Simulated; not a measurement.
**Trial inputs on Hf$_{2}$SbP**

All trials start from this input:

```yaml
crystal:
  lattice:
    - [3.8016356693, 0.0, 0.0]
    - [-1.9008178346, 3.2923130655, 0.0]
    - [0.0, 0.0, 13.08008754]
  atoms:
    - { symbol: Hf, position: [0.66666667, 0.33333333, 0.89774343] }
    - { symbol: Hf, position: [0.33333333, 0.66666667, 0.39774343] }
    - { symbol: Hf, position: [0.66666667, 0.33333333, 0.60225657] }
    - { symbol: Hf, position: [0.33333333, 0.66666667, 0.10225657] }
    - { symbol: Sb, position: [0.33333333, 0.66666667, 0.75] }
    - { symbol: Sb, position: [0.66666667, 0.33333333, 0.25] }
    - { symbol: P, position: [0.0, 0.0, 0.0] }
    - { symbol: P, position: [0.0, 0.0, 0.5] }
basis:
  ecutwfc: 420
kpoints:
  mp_grid: { grid: [6, 6, 1] }
hamiltonian:
  xc: pbe
scf:
  occupations: { method: gaussian, width: 0.1 }
output:
  forces: true
  stress: true
  eigenvalues: true
```

Command:

```bash
dft run input.yaml --threads 2 --pin off --max-ram 2662MiB --backend cpu --events-out ev --progress --plain --runs-dir out
```

The run converges in 7 SCF iterations on 7 irreducible k-points: pressure 1.66 GPa, largest force 0.253 eV/Å, no gap.

These settings were drawn at random to show what each does; none of the numbers is a converged property of the crystal. Each trial's input is given as a difference from the reference's; energies are extrapolated to zero smearing where there is one, and pressure is positive in compression. Charged cells sit in a uniform background, and their pressures hang on that convention.

Problem. Trial 1:

```diff
 kpoints:
-  mp_grid: { grid: [6, 6, 1] }
+  mp_grid: { kspacing: 0.86 }
 scf:
+  max_iter: 60
+  self_checks: high
```

What happens?

Solution. The run converges in 7 SCF iterations on 3 irreducible k-points: energy 25.3 meV per atom above the reference, pressure 1.72 GPa, largest force 0.240 eV/Å, no gap.

Problem. Trial 2:

```diff
 basis:
+  ecutrho_ratio: 4
 kpoints:
-  mp_grid: { grid: [6, 6, 1] }
+  mp_grid: { kspacing: 1.3 }
 scf:
+  n_extra_bands: 12
```

How does this run end?

Solution. The run converges in 8 SCF iterations on 2 irreducible k-points: energy 183 meV per atom above the reference, pressure 2.40 GPa, largest force 0.604 eV/Å, no gap.

Problem. Trial 3:

```diff
 basis:
-  ecutwfc: 420
+  ecutwfc: 290
```

What does the program give?

Solution. The run converges in 7 SCF iterations on 7 irreducible k-points: energy 130 meV per atom above the reference, pressure 1.70 GPa, largest force 0.264 eV/Å, no gap. It warns that the cutoff lies under the recommended one, 420 eV for these potentials.

Problem. Trial 4:

```diff
 basis:
-  ecutwfc: 420
+  ecutwfc: 310
 kpoints:
-  mp_grid: { grid: [6, 6, 1] }
+  mp_grid: { kspacing: 1.4 }
 output:
-  stress: true
+  stress: false
+accuracy: medium
```

What does the program give?

Solution. The run converges in 8 SCF iterations on 2 irreducible k-points: energy 227 meV per atom above the reference, largest force 0.603 eV/Å, no gap. It warns that the cutoff lies under the recommended one, 420 eV for these potentials.

Problem. Trial 5:

```diff
 hamiltonian:
-  xc: pbe
+  xc: scan
 scf:
+  max_iter: 63
```

What happens?

Solution. The program refuses the input:

```text
Error: YAML parse error: error: line 20 column 7: hamiltonian.xc: unknown variant `scan`, expected one of `lda`, `lda-pw`, `pw92`, `pbe`, `pbesol`, `rpbe`, `revpbe`, `blyp`, `pbe0`, `revpbe0`, `b3lyp`, `b3lyp5`, `hse06`, `wpbeh`, `hiss`, `lc_wpbe`, `cam_b3lyp`, `hf`, `r2scan` …
```

Problem. Trial 6 (origin moved):

```diff
 crystal:
   atoms:
-    - { symbol: Hf, position: [0.66666667, 0.33333333, 0.89774343] }
-    - { symbol: Hf, position: [0.33333333, 0.66666667, 0.39774343] }
-    - { symbol: Hf, position: [0.66666667, 0.33333333, 0.60225657] }
-    - { symbol: Hf, position: [0.33333333, 0.66666667, 0.10225657] }
-    - { symbol: Sb, position: [0.33333333, 0.66666667, 0.75] }
-    - { symbol: Sb, position: [0.66666667, 0.33333333, 0.25] }
-    - { symbol: P, position: [0.0, 0.0, 0.0] }
-    - { symbol: P, position: [0.0, 0.0, 0.5] }
+    - { symbol: Hf, position: [1.1516666667, 0.4653333333, 0.99474343] }
+    - { symbol: Hf, position: [0.8183333333, 0.7986666667, 0.49474343] }
+    - { symbol: Hf, position: [1.1516666667, 0.4653333333, 0.69925657] }
+    - { symbol: Hf, position: [0.8183333333, 0.7986666667, 0.19925657] }
+    - { symbol: Sb, position: [0.8183333333, 0.7986666667, 0.847] }
+    - { symbol: Sb, position: [1.1516666667, 0.4653333333, 0.347] }
+    - { symbol: P, position: [0.485, 0.132, 0.097] }
+    - { symbol: P, position: [0.485, 0.132, 0.597] }
+total_charge: 0.1
 basis:
-  ecutwfc: 420
+  ecutwfc: "10 Ha"
 scf:
+  max_iter: 80
+  convergence: { dr2_threshold: "1e-8 eV" }
```

How does this run end?

Solution. The run converges in 8 SCF iterations on 7 irreducible k-points: pressure 2.53 GPa (with the neutralising background of the charged cell), largest force 0.227 eV/Å, no gap. It warns that the cutoff lies under the recommended one, 420 eV for these potentials; that the SCF threshold is loose for the stress.

Problem. Trial 7:

```diff
 basis:
+  xc_grid: 2
 kpoints:
+  band_path: { path: ["Γ", Q, X], npoints: 5 }
 scf:
+  max_iter: 64
```

What does the program give?

Solution. The program refuses the input:

```text
Error: invalid value for `kpoints.band_path.path`: band-path label `Q` is not a tabulated point of the HEX Brillouin zone — supply the fractional reciprocal coordinate `[kx, ky, kz]` instead
```

Next try, with these keys changed back:

```diff
 kpoints:
-  band_path: { path: ["Γ", Q, X], npoints: 5 }
```

The run converges in 7 SCF iterations on 7 irreducible k-points: the reference's energy to 0.01 meV per atom, pressure 1.66 GPa, largest force 0.253 eV/Å, no gap.

Cost: 7 of the runs behind this (PBE single point; inputs of 8 atoms) needed 3.2 to 13 s of wall time each (median 7.9 s), on 2 threads (processor not recorded). The program was a development build.
